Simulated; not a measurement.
# CrTe2: relaxing the atoms, single point and relaxing cell and atoms, part 2 of 2

Aim: for CrTe2, 3 runs in a chain (relaxing the atoms, single point and relaxing cell and atoms).

DFT PBEsol, scalar-relativistic, plane waves, PAW. The steps go on from the part before.

## 4. Relaxing cell and atoms: mesh 16×16×10

Contents of input.yaml:

```yaml
crystal:
  lattice:
    - [3.81, 0.0, 0.0]
    - [-1.905, 3.2995567884, 0.0]
    - [0.0, 0.0, 6.13]
  atoms:
    - { symbol: Cr, position: [0.0, 0.0, 0.0], spin: 3.0 }
    - { symbol: Te, position: [0.3333333333, 0.6666666667, 0.2545] }
    - { symbol: Te, position: [0.6666666667, 0.3333333333, 0.7455] }
magnetization:
  spin_polarized: true
scf:
  occupations: { method: fermi_dirac, width: 0.05 }
output:
  forces: true
  stress: true
  populations: true
hamiltonian:
  xc: pbesol
relax:
  f_tol: 0.005
  cell: { stress_tol: 0.05 }
kpoints:
  mp_grid: { grid: [16, 16, 10] }
```

Launch:

```bash
> dft run input.yaml --threads 4 --pin off --max-ram 8192MiB --backend cpu --events-out ev --progress --plain --runs-dir out
```

Output:

```text
Warning: RAYON_NUM_THREADS=4 ignored (pool sized by the plan → 4); use --threads N
Engine: dft, x86_64-unknown-linux-gnu
Pseudopotentials: kind: paw
Pseudopotential: Cr, paw, valence charge 14, recommended cutoff 420 eV (normal), Cr.paw
Pseudopotential: Te, paw, valence charge 16, recommended cutoff 420 eV (normal), Te.paw
Functional definition: PBEsol
  exchange = pbesol_x
  correlation = pbesol_c
Crystal: 3 atoms, lattice volume = 77.062 Å³
Basis set: ecut = 420 eV, 1485 PW (Γ), exchange–correlation on 54×54×90 points (8 copies of the dense FFT grid, shifted against one another)
Bands: 30, of which v1, the nominal top of the filled ones, is band 23 counted from 1 (22 counted from 0)
Symmetry: 12 space group operations
Space group: P-3m1 (ITA 164), of the structure as read, at distance tolerance 4.3e-5 Å
Magnetic group: BNS 164.85 (UNI 1315), of the structure as read, at distance tolerance 4.3e-5 Å
k-points: 264 of 2560
Non-local potential: Cr, projectors of the file, l = 0: 3, l = 1: 2, l = 2: 3, l = 3: 1
Non-local potential: Te, projectors of the file, l = 0: 2, l = 1: 2, l = 2: 2, l = 3: 2
PAW form: soft (Blöchl's): semilocal exchange-correlation on the pseudo side does not see the compensation charge
PAW frozen core: Cr, regenerated for the run's functional, and the local potential with it (the file was generated under x = pbe(κ = 0.804, μ = 0.2195149727645171), c = pbe(β = 0.06672455060314922))
PAW frozen core: Te, regenerated for the run's functional, and the local potential with it (the file was generated under x = pbe(κ = 0.804, μ = 0.2195149727645171), c = pbe(β = 0.06672455060314922))
PAW one-centre angular grid: Cr, 590 points (default); XC on 64 Gauss nodes
PAW one-centre angular grid: Te, 590 points (default); XC on 64 Gauss nodes
Initial density: superposition of atomic densities (chi_scale 0.1, normalization cell)
Starting moments: Σ|m| = 3 μB on 1 of 3 sites
Initial wavefunctions: pseudopotential atomic-orbital guess
Functional: x = pbesol(κ = 0.804, μ = 0.12345679012345678), c = pbesol(β = 0.046)
SCF iter   1: F=—  HF=-17153.411011 eV  |F-HF|=—  |Δ(HF+E_count)|=         —  Δρ=4.50e-2 (↑4.50e-2 ↓3.19e-2)  dr2=4.42e0  dr2_m=1.17e-1  M=2.333 μB ∫|m|=2.993 μB  β_m=0.30  ethr=3.10e-3  ⟨swp⟩=6.4  Hψ=67988  notcnv=0
Mixer restart at iter 1: flushing history
preconditioner: auto → Kerker (q_TF=auto, 2.503 Å⁻¹)  [metal: Δε(μ)=0.003 eV  Ē_g=8.175 eV  σ=0.050 eV  W_gap=0.01  n_scr=22 (ndim 8)  ℏωp=17.9 eV  f_vac=0.006  D(μ)=1.85/eV (n_scr^D=10)]
spin=Collinear: Kerker preconditioning applied to the charge; magnetization (m = ρ↑ − ρ↓) channel mixes plain (no charge-response kernel on spin).
SCF iter   2: F=—  HF=-17152.860150 eV  |F-HF|=—  |Δ(HF+E_count)|=   5.51e-1  Δρ=1.94e-2 (↑1.67e-2 ↓1.94e-2)  dr2=9.30e-1  dr2_m=5.29e-2  M=2.392 μB ∫|m|=3.093 μB  β_m=0.40  ethr=3.10e-3  ⟨swp⟩=2.9  Hψ=35592  notcnv=0  defer=905
SCF iter   3: F=—  HF=-17152.658347 eV  |F-HF|=—  |Δ(HF+E_count)|=   2.02e-1  Δρ=9.55e-3 (↑9.55e-3 ↓9.08e-3)  dr2=1.63e-1  dr2_m=3.42e-2  M=2.420 μB ∫|m|=3.186 μB  β_m=0.70  ethr=2.02e-3  ⟨swp⟩=2.1  Hψ=21899  notcnv=0  defer=891
SCF iter   4: F=—  HF=-17152.644575 eV  |F-HF|=—  |Δ(HF+E_count)|=         —  Δρ=6.57e-3 (↑6.57e-3 ↓2.06e-3)  dr2=6.31e-2  dr2_m=1.14e-2  M=2.449 μB ∫|m|=3.361 μB  β_m=0.70  ethr=3.55e-4  ⟨swp⟩=2.3  Hψ=27230  notcnv=0  defer=893
Mixer restart at iter 4: flushing history
SCF iter   5: F=—  HF=-17152.638735 eV  |F-HF|=—  |Δ(HF+E_count)|=   5.84e-3  Δρ=1.30e-3 (↑1.30e-3 ↓1.25e-3)  dr2=1.62e-2  dr2_m=6.40e-5  M=2.432 μB ∫|m|=3.345 μB  β_m=0.71  ethr=1.37e-4  ⟨swp⟩=2.2  Hψ=20459  notcnv=0  defer=893
SCF iter   6: F=—  HF=-17152.636825 eV  |F-HF|=—  |Δ(HF+E_count)|=   1.91e-3  Δρ=1.57e-3 (↑1.57e-3 ↓5.99e-4)  dr2=9.14e-3  dr2_m=4.98e-4  M=2.438 μB ∫|m|=3.368 μB  β_m=0.71  ethr=3.52e-5  ⟨swp⟩=2.0  Hψ=32183  notcnv=0  defer=899
SCF iter   7: F=—  HF=-17152.635150 eV  |F-HF|=—  |Δ(HF+E_count)|=   1.67e-3  Δρ=1.32e-3 (↑1.32e-3 ↓3.45e-4)  dr2=2.25e-3  dr2_m=2.26e-4  M=2.428 μB ∫|m|=3.361 μB  β_m=0.86  ethr=1.99e-5  ⟨swp⟩=2.0  Hψ=20573  notcnv=0  defer=900
SCF iter   8: F=—  HF=-17152.635502 eV  |F-HF|=—  |Δ(HF+E_count)|=   3.52e-4  Δρ=1.45e-4 (↑1.45e-4 ↓1.24e-4)  dr2=1.22e-4  dr2_m=1.04e-6  M=2.430 μB ∫|m|=3.366 μB  β_m=0.93  ethr=4.89e-6  ⟨swp⟩=2.0  Hψ=26881  notcnv=0  defer=903
SCF iter   9: F=—  HF=-17152.635508 eV  |F-HF|=—  |Δ(HF+E_count)|=   5.22e-6  Δρ=1.29e-4 (↑1.29e-4 ↓6.19e-5)  dr2=5.48e-5  dr2_m=1.07e-6  M=2.431 μB ∫|m|=3.367 μB  β_m=0.96  ethr=2.65e-7  ⟨swp⟩=2.0  Hψ=19863  notcnv=0  defer=904
SCF iter  10: F=—  HF=-17152.635513 eV  |F-HF|=—  |Δ(HF+E_count)|=   5.75e-6  Δρ=3.50e-5 (↑3.50e-5 ↓2.19e-5)  dr2=4.00e-6  dr2_m=4.75e-8  M=2.430 μB ∫|m|=3.367 μB  β_m=0.98  ethr=1.19e-7  ⟨swp⟩=2.0  Hψ=18898  notcnv=0  defer=904
SCF iter  11: F=—  HF=-17152.635514 eV  |F-HF|=—  |Δ(HF+E_count)|=   4.14e-7  Δρ=5.63e-6 (↑5.30e-6 ↓5.63e-6)  dr2=1.25e-7  dr2_m=6.11e-10  M=2.430 μB ∫|m|=3.367 μB  β_m=0.99  ethr=8.70e-9  ⟨swp⟩=2.0  Hψ=19211  notcnv=0  defer=904
SCF iter  12: F=—  HF=-17152.635514 eV  |F-HF|=—  |Δ(HF+E_count)|=   2.67e-8  Δρ=5.56e-6 (↑5.56e-6 ↓3.65e-6)  dr2=1.14e-7  dr2_m=9.50e-10  M=2.430 μB ∫|m|=3.367 μB  β_m=0.99  ethr=2.71e-10  ⟨swp⟩=2.0  Hψ=25645  notcnv=0  defer=904
SCF iter  13: F=—  HF=-17152.635514 eV  |F-HF|=—  |Δ(HF+E_count)|=   8.56e-9  Δρ=2.05e-6 (↑2.05e-6 ↓6.22e-7)  dr2=7.14e-9  dr2_m=4.53e-10  M=2.430 μB ∫|m|=3.367 μB  β_m=1.00  ethr=2.47e-10  ⟨swp⟩=1.9  Hψ=17475  notcnv=0  defer=904
SCF iter  14: F=-17152.635514 eV  HF=-17152.635514 eV  |F-HF|=2.41e-9  |Δ(HF+E_count)|=  8.73e-11  Δρ=8.65e-7 (↑8.65e-7 ↓4.75e-7)  dr2=2.61e-9  dr2_m=3.12e-11  M=2.430 μB ∫|m|=3.367 μB  ethr=1.55e-11  ⟨swp⟩=2.0  Hψ=39305  notcnv=0
SCF 1 converged in 14 iterations: F = -17152.635514 eV  dr2 = 2.61e-9
relax step   1: F+E_penalty+E_count = -17152.63551375 eV  Δ(F+E_penalty+E_count) = +0.000e0 eV  max|allowed force component| = 2.632e-1 eV/Å  Δτ_max = 0.0000 Å  P = -2.964 GPa  Ω = 77.062 Å³  (14 SCF iters, dr2 threshold 1.00e-7 eV, accepted)
[... from here on, the SCF cycles and remarks between the steps are left out ...]
relax step   2: F+E_penalty+E_count = -17152.65393903 eV  Δ(F+E_penalty+E_count) = -1.843e-2 eV  max|allowed force component| = 1.595e-1 eV/Å  Δτ_max = 0.0300 Å  P = +2.505 GPa  Ω = 70.118 Å³  energy of the carried Pulay correction = +1.647e-3 eV  (11 SCF iters, dr2 threshold 3.00e-7 eV, accepted)
relax step   3: F+E_penalty+E_count = -17152.67186052 eV  Δ(F+E_penalty+E_count) = -1.792e-2 eV  max|allowed force component| = 2.767e-2 eV/Å  Δτ_max = 0.0235 Å  P = -0.169 GPa  Ω = 73.421 Å³  energy of the carried Pulay correction = +8.444e-4 eV  (9 SCF iters, dr2 threshold 3.00e-7 eV, accepted)
relax step   4: F+E_penalty+E_count = -17152.67247876 eV  Δ(F+E_penalty+E_count) = -6.182e-4 eV  max|allowed force component| = 3.407e-2 eV/Å  Δτ_max = 0.0139 Å  P = -0.101 GPa  Ω = 72.877 Å³  energy of the carried Pulay correction = +9.741e-4 eV  (8 SCF iters, dr2 threshold 1.29e-7 eV, accepted)
relax step   5: F+E_penalty+E_count = -17152.67258869 eV  Δ(F+E_penalty+E_count) = -1.099e-4 eV  max|allowed force component| = 3.338e-3 eV/Å  Δτ_max = 0.0039 Å  P = -0.005 GPa  Ω = 72.908 Å³  energy of the carried Pulay correction = +9.668e-4 eV  (7 SCF iters, dr2 threshold 7.25e-8 eV, accepted)
relax step   6: F+E_penalty+E_count = -17152.67169677 eV  Δ(F+E_penalty+E_count) = +8.919e-4 eV  max|allowed force component| = 3.175e-3 eV/Å  Δτ_max = 0.0000 Å  P = -0.009 GPa  Ω = 72.908 Å³  stress off target by 5.29e-2 GPa  SCF on the basis re-selected at this cell (its energy is not comparable with the rows above)  (9 SCF iters)
relax step   7: F+E_penalty+E_count = -17152.67171488 eV  Δ(F+E_penalty+E_count) = -1.811e-5 eV  max|allowed force component| = 3.298e-4 eV/Å  Δτ_max = 0.0000 Å  P = +0.001 GPa  Ω = 72.894 Å³  energy of the carried Pulay correction = +3.367e-6 eV  (7 SCF iters, dr2 threshold 6.99e-9 eV, accepted)
relax step   8: F+E_penalty+E_count = -17152.67171280 eV  Δ(F+E_penalty+E_count) = +2.083e-6 eV  max|allowed force component| = 3.138e-4 eV/Å  Δτ_max = 0.0000 Å  P = +0.001 GPa  Ω = 72.894 Å³  stress off target by 1.04e-2 GPa  SCF on the basis re-selected at this cell (its energy is not comparable with the rows above)  (7 SCF iters)
basis re-selected at this cell: Δ(F+E_penalty+E_count) = +2.083e-6 eV, ΔP = +0.000 GPa vs the last step (what re-selecting the basis moved, of the pressure what is left beyond the Pulay correction that the steps carried, after the strain that the cell walked since its last selection, with what the two solves' SCF thresholds leave and, on support functions, any second-order correction that the steps lacked; it is no measure of the basis error at this ecutwfc). The dense FFT grid was sized anew with the basis: this SCF ran on 27×27×40 points, the steps before it on 27×27×45, so part of this shift can come from that change (see relax.cell in the input reference). This SCF's stress stands 1.04e-2 GPa from its target on what of the cell is left free (relax.cell.stress_tol is 5.00e-2 GPa) and its largest allowed force component is 3.14e-4 eV/Å (relax.f_tol is 5.00e-3 eV/Å): within both
SCF converged after 7 iterations
Magnetization: 2.3970 μB (24.1985 up, 21.8015 down)
Absolute magnetization: 3.2145 μB (∫|ρ↑−ρ↓|, with the PAW one-centre terms)
Spin contamination: 0.2222 ħ² per cell (⟨S²⟩ above its minimum at these occupations)
Per-site moments (μB) at R_I (Å): [(2.564532635342941, 1.095846702991136), (-0.12303434071590426, 1.095846702991136), (-0.12303434071590429, 1.0958467029911365)]
Free energy (F): -17152.671713 eV
Harris-Foulkes:  -17152.671713 eV  (|F-HF|=1.82e-11)
Internal energy: -17152.659667 eV  (E = F + TS)
E sigma→0 (E₀):  -17152.665690 eV
Entropy (-TS):   -0.012046 eV (-4.015 meV/atom)
Fermi energy:    11.175990 eV
--- Per-component energies (eV) ---
  E_band       = -690.016486
  E_kinetic    = 705.997934
  E_local      = -4149.750184  (includes V_loc(G=0)·N_el)
  E_nonlocal   = -531.140010
  E_hartree    = 2337.603473
  E_xc         = -385.316632
  E_vxc        = -385.872823  (∫ρ·V_xc dr)
  E_paw        = -10340.192911  (= ΣΔE_a)
  E_vpaw       = -1004.458106  (= ΣTr[D̂ρ^β])
  E_aug_tail   = 0.000002  (compensation charges beyond the density's cutoff)
  E_ewald      = -4790.770969
  E_core_change = 0.909630  (= ΣΔE_core)
  E_smearing   = -0.012046  (= −TS)
  E_closure    = 0.000000  (closes the sum)
  Σ components = -17152.671713   (vs F -17152.671713, Δ=0.00e0)
--- Forces (eV/Å), atoms counted from 1 ---
  atom   1  Cr     0.00000000     0.00000000     0.00000000
  atom   2  Te     0.00000000     0.00000000    -0.00031379
  atom   3  Te    -0.00000000    -0.00000000     0.00031379
  max |Σ_I F_I| component: 1.73e-18 eV/Å
--- Stress (GPa, compression-positive) ---
        0.006877      -0.000000       0.000000
       -0.000000       0.006877       0.000000
       -0.000000       0.000000      -0.010396
  P = ⅓ Tr σ = 0.0011 GPa (0.011 kbar)
--- Band table (eV; the first three rows and the last of 528) ---
  k-point 0 ↑: bands = ["-60.9835", "-32.4743", "-32.4743", "-32.4743", "-25.3516", "-25.3516", "-25.3442", "-25.3442", "-25.3344", "-25.3344", "-25.3288", "-25.3275", "-25.3275", "-25.3257", "-1.6914", "0.4828", "5.5183", "8.5855", "8.5855", "9.9644", "9.9644", "10.1633", "12.3782", "12.3782", "12.7915", "13.7266", "13.7266", "16.0486", "17.7559", "18.6287"]
[... 3 lines left out ...]
--- Relaxed structure (6 steps of the walk, 6 accepted, 2 SCFs on fresh bases) ---
  F+E_penalty+E_count = -17152.67171280 eV   max|allowed force component| = 3.138e-4 eV/Å   (the final SCF, on the basis selected at the relaxed cell)
  cell:  # Å, volume = 72.8938 Å³
    - [3.750451402661687, -4.799625012649866e-35, -1.6684752066004344e-17]
    - [-1.8752257013308435, 3.247986190364002, 8.342376033002169e-18]
    - [-2.6844496106272054e-17, -1.6437747147074215e-32, 5.984015435207524]
  atoms:
    - { symbol: Cr, position: [-2.9695401912254345e-34, -3.0805413990678157e-34, -3.30154005759588e-19] }
    - { symbol: Te, position: [0.33333333333333326, 0.6666666666666665, 0.25720491192402906] }
    - { symbol: Te, position: [0.6666666666666665, 0.33333333333333326, 0.7427950880759706] }
--- Löwdin populations: 3 sites ---
  site symbol       q [e]    m [muB]
     0     Cr     13.7054     2.8571
     1     Te     16.0522    -0.2377
     2     Te     16.0522    -0.2377
  spilling = 0.004137 (of n_electrons = 46.000000)
```

It took 3 min on 4 threads of Intel Xeon Platinum 8375C at 2.90GHz (Ice Lake), shared host; peak memory 1.1 GiB.

Step by step:

| step | E - E(step 1) (eV/cell) | largest force component (eV/Å) | pressure (GPa) | volume (Å³) |
| --- | --- | --- | --- | --- |
| 1 | 0.0000 | 0.2632 | -2.96 | 77.06 |
| 2 | -0.0184 | 0.1595 | 2.50 | 70.12 |
| 3 | -0.0363 | 0.0277 | -0.17 | 73.42 |
| 4 | -0.0370 | 0.0341 | -0.10 | 72.88 |
| 5 | -0.0371 | 0.0033 | -0.01 | 72.91 |
| 6 | -0.0362 | 0.0032 | -0.01 | 72.91 |
| 7 | -0.0362 | 0.0003 | 0.00 | 72.89 |
| 8 | -0.0362 | 0.0003 | 0.00 | 72.89 |

Step 1 is the start. Steps 6, 8 each repeat the geometry before them on a plane-wave basis chosen anew, so the energy can jump there without any move.

|  | before | after | change |
| --- | --- | --- | --- |
| a (Å) | 3.810 | 3.750 | -1.6 % |
| b (Å) | 3.810 | 3.750 | -1.6 % |
| c (Å) | 6.130 | 5.984 | -2.4 % |
| volume (Å³/atom) | 25.69 | 24.30 | -5.4 % |
| shortest distance (Å) | 2.697 | 2.657 | -1.5 % |
| space group (0.01 Å) | P-3m1 | P-3m1 | same |

The run keeps the 12 symmetry operations of the start, so it could not have lowered the symmetry.

By site:

```
atom  moment in the atom's sphere (μB)  Löwdin electrons
 Cr1                              2.56             13.71
 Te2                             -0.12             16.05
 Te3                             -0.12             16.05
```

The Löwdin counts miss 0.19 of the 46 electrons, which the atomic orbitals do not span, so they are no charges.

## 5. The runs side by side

The summary covers parts 1 to 2.

| step | k mesh | volume (Å³/atom) | pressure (GPa) | energy above the lowest (meV/atom) | gap on the mesh (eV) | moment (μB/cell) | largest site moment (μB) | time |
| --- | --- | --- | --- | --- | --- | --- | --- | --- |
| 2 | 16×16×10 | 27.33 | -3.7 | 43.0 | 0.00 | 2.53 | 2.74 | 96 s |
| 3 | 18×18×11 | 27.33 | -3.7 | 43.3 | 0.00 | 2.52 | 2.74 | 3.4 min |
| 4 | 16×16×10 | 24.30 | 0.0 | 0.0 | 0.00 | 2.40 | 2.56 | 3 min |

```
            quantity                                                                       value
relaxed cell, step 4  a = 3.750 Å, b = 3.750 Å, c = 5.984 Å, α = 90.00°, β = 90.00°, γ = 120.00°
```

In words: A measured lattice constant a of CrTe2 is 3.79 Å (quoted in “Room-temperature intrinsic ferromagnetism in epitaxial CrTe2 ultrathin films”, 2021, pmc:8093203); the calculated 3.750 Å misses it by -1.0 %. That is the cell relaxed with PBEsol, without thermal expansion or zero-point motion. The magnetic state reached may not be the lowest one. Spin-orbit coupling is left out for Te. Layers here are held mostly by dispersion, which this level lacks, so their spacing and the stiffness across them are unreliable there.
